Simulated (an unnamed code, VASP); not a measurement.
**CuAu: VASP and the unnamed code over several settings**

```
Au Cu
1.0
     2.75337    0.00000    0.00000
     0.00000    2.75337    0.00000
     0.00000    0.00000    3.60977
Au Cu
1 1
Cartesian
  0.0000 0.0000 0.0000
  1.3767 1.3767 1.8049
```

Single points on this cell with VASP 6.6.1 and the unnamed code. Each row is one pair of runs. Alike in all rows: spin: off; k mesh: 9 × 9 × 7; smearing: fermi-dirac, width 0.05 eV.

```csv
level,"VASP's potentials, cutoff","unnamed code's potentials, cutoff","gap on the k mesh at the Fermi level (eV), VASP","gap on the k mesh at the Fermi level (eV), the unnamed code","pressure (GPa), VASP","pressure (GPa), the unnamed code","largest component of the traceless stress (GPa), VASP","largest component of the traceless stress (GPa), the unnamed code"
LDA,"VASP PAW LDA potentials, release 64 (Au, Cu), 520 eV","unnamed-code PAW, 420 eV",none,none,2.1,1.4,0.82,0.78
PBE,"VASP PAW PBE potentials, release 64 (Au, Cu), 520 eV","unnamed-code PAW, 420 eV",none,none,16.8,16.7,1.01,1.06
r2SCAN,"VASP PAW PBE potentials, release 64 (Au, Cu), 520 eV","unnamed-code PAW, 500 eV",none,none,11.4,11.2,1.15,1.21
```

Pressure (GPa): the two programs differ by at most 0.68; largest component of the traceless stress (GPa): the two programs differ by at most 0.058.

A gap of «none» marks a metal or a gap that the smearing closes.

Caveats: so large a pressure means that the cell lies far from this level's equilibrium, or that cutoff or potentials fall short (VASP); the PAW data sets were made with another functional, which shifts forces and pressure a little (VASP); the PAW data sets come from PBE, with cores solved anew for the run's functional, which leaves a small shift of forces and pressure (unnamed code).

Wall times: PBE single point in the unnamed code, 0.93 s on 2 threads; LDA single point in the unnamed code, 2.4 s on 2 threads; r2SCAN single point in the unnamed code, 3.4 s on 2 threads. They ran on various AMD EPYC, Arm Neoverse and Intel Xeon processors. Each time covers all that its run computed. The hosts were shared with other jobs. The unnamed code was a development build.
